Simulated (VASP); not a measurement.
# GaSb (R3m) in VASP: a series of runs

The runs below take GaSb through single point, with PBEsol.

All numbers are computed with VASP 6.6.1; they aren't measurements. Logs are shortened: lines on timing, memory, paths and dates and some standing lists are left out, and cuts for length are marked.

## Step 1: The crystal as given

The structure is trigonal, space group R3m (No. 160). Conventional cell: a = 4.157 Å, b = 4.157 Å, c = 10.793 Å, α = 90.00°, β = 90.00°, γ = 120.00°. Ga (site symmetry 3m) is surrounded by 4 Sb at 2.59 to 2.63 Å. Sb (site symmetry 3m) has 4 Ga at 2.59 to 2.63 Å as nearest neighbours.

## Step 2: Single point, PBEsol

Input file INCAR:

```
ALGO = Normal
EDIFF = 1E-6
ENCUT = 520
GGA = PS
ISIF = 2
ISMEAR = 0
LASPH = True
LCHARG = True
LELF = True
LREAL = False
LVHAR = True
LWAVE = False
NBANDS = 16
NELM = 100
PREC = Accurate
SIGMA = 0.1
```

Input file KPOINTS:

```
k-points
0
Gamma
  9 9 9
```

Input file POSCAR:

```
GaSb
1.0
    4.1565024009      0.0000000000      0.0000000000
   -2.0782512005      3.5996366701      0.0000000000
    2.0782512005     -1.1998788900      3.5978042039
Ga Sb
1 1
Direct
   -0.0030161667      0.0030161667      0.0090485001
    0.7530161667      0.2469838333      0.7409514999
```

Potentials or basis: VASP PAW PBE potentials, release 64 (Ga_d, Sb).

Run with:

```sh
cat potpaw_PBE.64/Ga_d/POTCAR potpaw_PBE.64/Sb/POTCAR > POTCAR
mpirun -np 1 vasp_std > vasp.out
```

OUTCAR:

```text
EDIFF = 1E-6
   ENCUT = 520
   GGA = PS
   ISIF = 2
   ISMEAR = 0
   LASPH = True
   LREAL = False
   NELM = 100
   PREC = Accurate

 ion  position               nearest neighbor table
   1  0.997  0.003  0.009-   2 2.59   2 2.59   2 2.59   2 2.63
   2  0.753  0.247  0.741-   1 2.59   1 2.59   1 2.59   1 2.63

  LATTYP: Found a trigonal (rhomboedric) cell.
 ALAT       =     4.3247002777
 COS(alpha) =     0.5381360692

  Lattice vectors:

 A1 = (  -2.0782512004,  -1.1998788900,   3.5978042039)
 A2 = (   2.0782512005,  -1.1998788900,   3.5978042039)
 A3 = (   0.0000000000,   2.3997577801,   3.5978042039)

Analysis of symmetry for initial positions (statically):
=====================================================================
 Subroutine PRICEL returns:
 Original cell was already a primitive cell.

 Routine SETGRP: Setting up the symmetry group for a
 trigonal (rhombohedral) supercell.

 Subroutine GETGRP returns: Found  6 space group operations
 (whereof  6 operations were pure point group operations)
 out of a pool of 12 trial point group operations.

The static configuration has the point symmetry C_3v.

Analysis of symmetry for dynamics (positions and initial velocities):
=====================================================================
 Subroutine PRICEL returns:
 Original cell was already a primitive cell.

 Routine SETGRP: Setting up the symmetry group for a
 trigonal (rhombohedral) supercell.

 Subroutine GETGRP returns: Found  6 space group operations
 (whereof  6 operations were pure point group operations)
 out of a pool of 12 trial point group operations.

The dynamic configuration has the point symmetry C_3v.

 Subroutine INISYM returns: Found  6 space group operations
 (whereof  6 operations are pure point group operations),
 and found     1 'primitive' translations

----------------------------------------------------------------------------------------

                                     Primitive cell

  volume of cell :      53.8300

  direct lattice vectors                    reciprocal lattice vectors
     4.156502401  0.000000000  0.000000000     0.240586893  0.138902908 -0.092649103
    -2.078251201  3.599636670  0.000000000     0.000000000  0.277805815  0.092649103
     2.078251201 -1.199878890  3.597804204     0.000000000  0.000000000  0.277947310

  length of vectors
     4.156502401  4.156502401  4.324700278     0.292847959  0.292847959  0.277947310

  position of ions in fractional coordinates (direct lattice)
     0.996983833  0.003016167  0.009048500
     0.753016167  0.246983833  0.740951500

  ion indices of the primitive-cell ions
   primitive index   ion index
                 1           1
                 2           2

----------------------------------------------------------------------------------------

 KPOINTS: k-points

Automatic generation of k-mesh.
 Grid dimensions read from file:
 generate k-points for:    9    9    9

 Generating k-lattice:

  Cartesian coordinates                     Fractional coordinates (reciprocal lattice)
     0.026731877  0.015433656 -0.010294345     0.111111111  0.000000000 -0.000000000
     0.000000000  0.030867313  0.010294345     0.000000000  0.111111111  0.000000000
     0.000000000  0.000000000  0.030883034     0.000000000  0.000000000  0.111111111

  Length of vectors
     0.032538662  0.032538662  0.030883034

  Shift w.r.t. Gamma in fractional coordinates (k-lattice)
     0.000000000  0.000000000  0.000000000

 Subroutine IBZKPT returns following result:
 ===========================================

 Found     85 irreducible k-points:

 Following reciprocal coordinates:
            Coordinates               Weight
  0.000000  0.000000  0.000000      1.000000
  0.111111 -0.000000  0.000000      6.000000
  0.222222  0.000000 -0.000000      6.000000
  0.333333  0.000000  0.000000      6.000000
  0.444444  0.000000 -0.000000      6.000000
  0.111111  0.111111  0.000000      6.000000
[... 16 lines left out ...]
 -0.333333  0.333333  0.000000      6.000000
  0.444444  0.444444  0.000000      6.000000
 [... further k-points ...]
   k-points           NKPTS =     85   k-points in BZ     NKDIM =     85   number of bands    NBANDS=     16
   number of dos      NEDOS =    301   number of ions     NIONS =      2
   total plane-waves  NPLWV =  32768
   dimension x,y,z NGX =    32 NGY =   32 NGZ =   32
   dimension x,y,z NGXF=    64 NGYF=   64 NGZF=   64
   ions per type =               1   1
   NGX,Y,Z   is equivalent  to a cutoff of  12.80, 12.80, 12.30 a.u.
   NGXF,Y,Z  is equivalent  to a cutoff of  25.60, 25.60, 24.60 a.u.
 SYSTEM =  unknown system
   PREC   = accura    normal or accurate (medium, high low for compatibility)
   ISTART =      0    job   : 0-new  1-cont  2-samecut
   ICHARG =      2    charge: 1-file 2-atom 10-const
   ISPIN  =      1    spin polarized calculation?
   LNONCOLLINEAR =      F non collinear calculations
   LSORBIT =      F    spin-orbit coupling
   LASPH  =      T    aspherical Exc in radial PAW
   ENCUT  =  520.0 eV  38.22 Ry    6.18 a.u.   7.73  7.73  8.04*2*pi/ulx,y,z
   NELM   =    100;   NELMIN=  2; NELMDL= -5     # of ELM steps
   EDIFF  = 0.1E-05   stopping-criterion for ELM
   LREAL  =      F    real-space projection
   EDIFFG = 0.1E-04   stopping-criterion for IOM
   NSW    =      0    number of steps for IOM
   IBRION =     -1    ionic relax: 0-MD 1-quasi-New 2-CG
   NFREE  =      0    steps in history (QN), initial steepest desc. (CG)
   ISIF   =      2    stress and relaxation
   ISYM   =      2    0-nonsym 1-usesym 2-fastsym
   POTIM  = 0.5000    time-step for ionic-motion
   TEBEG  =    0.0;   TEEND  =   0.0 temperature during run
   PSTRESS=    0.0 pullay stress
   NELECT =      18.0000    total number of electrons
   NUPDOWN=      -1.0000    fix difference up-down
   EMIN   =  10.00;   EMAX   =-10.00  energy-range for DOS
   EFERMI =   0.00;   METHOD = LEGACY
   ISMEAR =     0;   SIGMA  =   0.10  broadening in eV -4-tet -1-fermi 0-gaus
   EFERMI_NEDOS =   21; number of points for ismear=-14 and -15
   IALGO  =     38    algorithm
   IMIX   =      4    mixing-type and parameters
     AMIX     =   0.40;   BMIX     =  1.00
     AMIX_MAG =   1.60;   BMIX_MAG =  1.00
  volume/ion in A,a.u.               =      26.91       181.63
  Fermi-wavevector in a.u.,A,eV,Ry     =   1.136295  2.147285 17.567370  1.291165
  Thomas-Fermi vector in A             =   2.273000
   LORBIT       =      0    0 simple, 1 ext, 2 COOP (PROOUT), +10 PAW based schemes
   GGA     = PS    functional components
   LHFCALC =     F    Hartree Fock is set to
   AEXX    =    0.0000 exact exchange contribution
   IVDW    =     0    specifies the selected vdW correction
   LEPSILON=     F    determine dielectric tensor
   LRPA    =     F    only Hartree local field effects (RPA)
 non-spin polarized calculation
 Gauss-broadening in eV      SIGMA  =   0.10
  energy-cutoff  :      520.00
  volume of cell :       53.83
 maximum number of plane-waves:      1478
   NGX = 15   NGY = 15   NGZ = 17

 number of electron      17.9999999 magnetization

 Free energy of the ion-electron system (eV)
  ---------------------------------------------------
  ext. energy  EPLUGINS =         0.00000000
  ---------------------------------------------------
  free energy    TOTEN  =        -8.08327301 eV

  energy without entropy =       -8.08284949  energy(sigma->0) =       -8.08306125

 E-fermi :   5.5963     XC(G=0):  -9.5403

 val. band max:        5.5809667267   @ k =   0.0000   0.0000   0.0000
 cond. band min:       5.6782329027   @ k =   0.4444   0.0000  -0.0000
 fundamental gap:      0.0972661759
 Fermi energy:         5.5963047629

 k-point     1 :       0.0000    0.0000    0.0000
  band No.  band energies     occupation
      1      -9.7506      2.00000
      2      -9.7485      2.00000
      3      -9.7485      2.00000
      4      -9.6890      2.00000
      5      -9.6890      2.00000
      6      -6.5654      2.00000
[... 8 lines left out ...]
     15      14.1207      0.00000
     16      14.1207      0.00000

 k-point     2 :       0.1111   -0.0000    0.0000
  band No.  band energies     occupation
      1      -9.7538      2.00000
      2      -9.7483      2.00000
      3      -9.7468      2.00000
      4      -9.6894      2.00000
      5      -9.6889      2.00000
      6      -6.4235      2.00000
[... 8 lines left out ...]
     15      13.1485      0.00000
     16      13.3806      0.00000

 k-point     3 :       0.2222    0.0000   -0.0000
  band No.  band energies     occupation
      1      -9.7662      2.00000
      2      -9.7434      2.00000
      3      -9.7427      2.00000
      4      -9.6903      2.00000
      5      -9.6884      2.00000
      6      -6.0120      2.00000
[... 8 lines left out ...]
     15      12.7064      0.00000
     16      13.1518      0.00000

 k-point     4 :       0.3333    0.0000    0.0000
  band No.  band energies     occupation
      1      -9.7798      2.00000
      2      -9.7390      2.00000
      3      -9.7385      2.00000
      4      -9.6907      2.00000
      5      -9.6870      2.00000
      6      -5.3936      2.00000
[... 8 lines left out ...]
     15      13.4841      0.00000
     16      13.9684      0.00000
[... 324 lines left out ...]
 k-point    22 :      -0.4444    0.3333    0.0000
  band No.  band energies     occupation
      1      -9.8001      2.00000
      2      -9.7253      2.00000
      3      -9.7219      2.00000
      4      -9.7011      2.00000
      5      -9.6846      2.00000
      6      -4.4571      2.00000
[... 8 lines left out ...]
     15      15.8011      0.00000
     16      16.6664      0.00000

 k-point    23 :      -0.3333    0.3333    0.0000
  band No.  band energies     occupation
      1      -9.7942      2.00000
      2      -9.7271      2.00000
      3      -9.7256      2.00000
      4      -9.7003      2.00000
      5      -9.6848      2.00000
      6      -5.0023      2.00000
[... 8 lines left out ...]
     15      15.5984      0.00000
     16      16.1306      0.00000

 k-point    24 :       0.4444    0.4444    0.0000
  band No.  band energies     occupation
      1      -9.8057      2.00000
      2      -9.7222      2.00000
      3      -9.7180      2.00000
      4      -9.7029      2.00000
      5      -9.6841      2.00000
      6      -3.8210      2.00000
[... 8 lines left out ...]
     15      15.9074      0.00000
     16      16.7716      0.00000

 [... further k-points ...]

------------------------ aborting loop because EDIFF is reached ----------------------------------------

  FORCE on cell =-STRESS in cart. coord.  units (eV):
  Direction    XX          YY          ZZ          XY          YZ          ZX
  --------------------------------------------------------------------------------------
  -------------------------------------------------------------------------------------
  Total        1.7753402      1.7753402      0.0383960     -0.0000000      0.0000000      0.0000000
  in kB       52.8406248     52.8406248      1.1428056     -0.0000000      0.0000000      0.0000000
  external PRESSURE =      35.6080184 kB  Pullay stress =       0.0000000 kB

 VOLUME and BASIS-vectors are now :
 -----------------------------------------------------------------------------
  energy-cutoff  :      520.00
  volume of cell :       53.83
      direct lattice vectors                 reciprocal lattice vectors
     4.156502401  0.000000000  0.000000000     0.240586893  0.138902908 -0.092649103
    -2.078251201  3.599636670  0.000000000     0.000000000  0.277805815  0.092649103
     2.078251201 -1.199878890  3.597804204     0.000000000  0.000000000  0.277947310

 POSITION                                       TOTAL-FORCE (eV/Angst)
 -----------------------------------------------------------------------------------
      4.15650      0.00000      0.03255        -0.000000     -0.000000     -0.000548
      4.15650      0.00000      2.66580         0.000000      0.000000      0.000548
 -----------------------------------------------------------------------------------
    total drift:                               -0.000001      0.000000      0.000115

  FREE ENERGIE OF THE ION-ELECTRON SYSTEM (eV)
  ---------------------------------------------------
  free  energy   TOTEN  =        -8.0832730121 eV

  energy  without entropy=       -8.0828494910  energy(sigma->0) =       -8.08306125
```

Run time: 31 s. Hardware: 1 thread of Intel Xeon Platinum 8488C (Sapphire Rapids), shared host; peak memory 0.22 GiB.

Results:

```
Free energy            : -8.0833 eV
Pressure               : 3.6 GPa
Band gap on the k mesh : 0.10 eV, indirect (least direct gap 0.11 eV)
```

Caveat: the PAW data sets were made with another functional, which shifts forces and pressure a little; spin-orbit coupling is left out, which moves the levels of the heavy elements; an odd mesh through Γ misses points on the zone boundary, where band edges often lie.

## Step 3: Single point, PBEsol

This run uses another cell than the first one, of 27.66 Å³/atom, 1.028 times its volume.

Input file INCAR:

```
PREC     = Accurate       # precision mode
ENCUT    = 520            # plane-wave cutoff, eV
EDIFF    = 1E-6           # SCF threshold, eV
ISMEAR   = 0              # smearing method
SIGMA    = 0.1            # smearing width, eV
LREAL    = F              # projectors in reciprocal space
LASPH    = T              # aspherical terms in the spheres
NELM     = 100            # most SCF steps
ALGO     = Normal         # electronic algorithm
ISIF     = 2              # what is computed and relaxed
LWAVE    = F              # write WAVECAR
LCHARG   = F              # write CHGCAR
GGA      = PS             # functional
NBANDS   = 16             # bands
```

Input file KPOINTS:

```
Automatic mesh
0
Gamma
  9 9 9
```

Input file POSCAR:

```
GaSb
1.0
    4.1565024009      0.0000000000      0.0000000000
   -2.0782512005      3.5996366701      0.0000000000
    2.0782512005     -1.1998788900      3.6968381221
Ga Sb
1 1
Direct
    0.0000000000      0.0000000000      0.0000000000
    0.7500000000      0.2500000000      0.7500000000
```

Potentials or basis: VASP PAW PBE potentials, release 64 (Ga_d, Sb).

Run with:

```sh
cat potpaw_PBE.64/Ga_d/POTCAR potpaw_PBE.64/Sb/POTCAR > POTCAR
mpirun -np 1 vasp_std > vasp.out
```

Run time: 67 s. Hardware: 1 thread of Intel Xeon Platinum 8488C (Sapphire Rapids), shared host; peak memory 0.23 GiB.

Results (log left out):

```
Free energy            : -8.0422 eV
Pressure               : 2.5 GPa
Largest force          : 0.597 eV/Å
Band gap on the k mesh : 0.09 eV, direct
```

Forces on the atoms (eV/Å):
```
Ga   0.000  0.000  0.597
Sb   0.000  0.000 -0.597
```

Stress tensor (GPa, compression positive):
```
 5.76  0.00  0.00
 0.00  5.76  0.00
 0.00  0.00 -3.91
```

Levels at points of the mesh, in eV from the valence-band top:
| k point | band 5 | band 6 | band 7 | band 8 | band 9 | band 10 | band 11 | band 12 | band 13 | band 14 |
| --- | --- | --- | --- | --- | --- | --- | --- | --- | --- | --- |
| (0.00, 0.00, 0.00) | -15.14 | -11.88 | -0.56 | 0.00 | 0.00 | 0.09 | 2.25 | 3.01 | 3.01 | 5.68 |

Caveat: the PAW data sets were made with another functional, which shifts forces and pressure a little; spin-orbit coupling is left out, which moves the levels of the heavy elements; an odd mesh through Γ misses points on the zone boundary, where band edges often lie.

## Step 4: Single point, PBEsol (band edges of the strained film's bulk)

Input file INCAR:

```
SYSTEM = GaSb
PREC = Accurate
ENCUT = 520
EDIFF = 1E-6
ISMEAR = 0
SIGMA = 0.1
LREAL = .FALSE.
LASPH = .TRUE.
NELM = 100
ALGO = Fast
ISIF = 2
LWAVE = .FALSE.
LCHARG = .FALSE.
GGA = PS
NBANDS = 16
```

Input file KPOINTS:

```
regular mesh
0
G
  9 9 9
  0 0 0
```

Input file POSCAR:

```
GaSb
1.0
    4.1565024009      0.0000000000      0.0000000000
   -2.0782512005      3.5996366701      0.0000000000
    2.0782512005     -1.1998788900      3.5978042039
Ga Sb
1 1
Direct
   -0.0030161667      0.0030161667      0.0090485001
    0.7530161667      0.2469838333      0.7409514999
```

Run with:

```sh
cat potpaw_PBE.64/Ga_d/POTCAR potpaw_PBE.64/Sb/POTCAR > POTCAR
mpirun -np 1 vasp_std > vasp.out
```

Wall time 39 s (1 thread of Intel Xeon Platinum 8488C (Sapphire Rapids), shared host); peak memory 0.23 GiB.

Results (log left out):

| Item | Value |
| --- | --- |
| Free energy | -8.0833 eV |
| Pressure | 3.6 GPa |
| Band gap on the k mesh | 0.10 eV, indirect (least direct gap 0.11 eV) |

Stress tensor (GPa, compression positive):
```
5.30 0.00 0.00
0.00 5.30 0.00
0.00 0.00 0.13
```

Levels at points of the mesh, in eV from the valence-band top:
```csv
k point,band 7,band 8,band 9,band 10,band 11,band 12
"(0.00, 0.00, 0.00)",-0.62,0.00,0.00,0.11,2.39,2.72
```

Caveat: the PAW data sets were made with another functional, which shifts forces and pressure a little; spin-orbit coupling is left out, which moves the levels of the heavy elements; an odd mesh through Γ misses points on the zone boundary, where band edges often lie.

## Step 5: Summary

```tsv
cell	gap on the mesh (eV)	pressure (GPa)
R3m, 26.91 Å³/atom	0.10	3.6
R3m, 27.66 Å³/atom	0.09	2.5
band edges of the strained film's bulk	0.10	3.6
```

Alike in all rows: task single point; level PBEsol; potentials or basis VASP PAW PBE potentials, release 64 (Ga_d, Sb); no spin polarisation; k mesh 9 × 9 × 9; cutoff (eV) 520; smearing gaussian 0.1 eV.

Caveats: the PAW data sets were made with another functional, which shifts forces and pressure a little; spin-orbit coupling is left out, which moves the levels of the heavy elements; an odd mesh through Γ misses points on the zone boundary, where band edges often lie.

Total energies depend on the potentials used, so only differences within one code and one set of settings carry meaning.
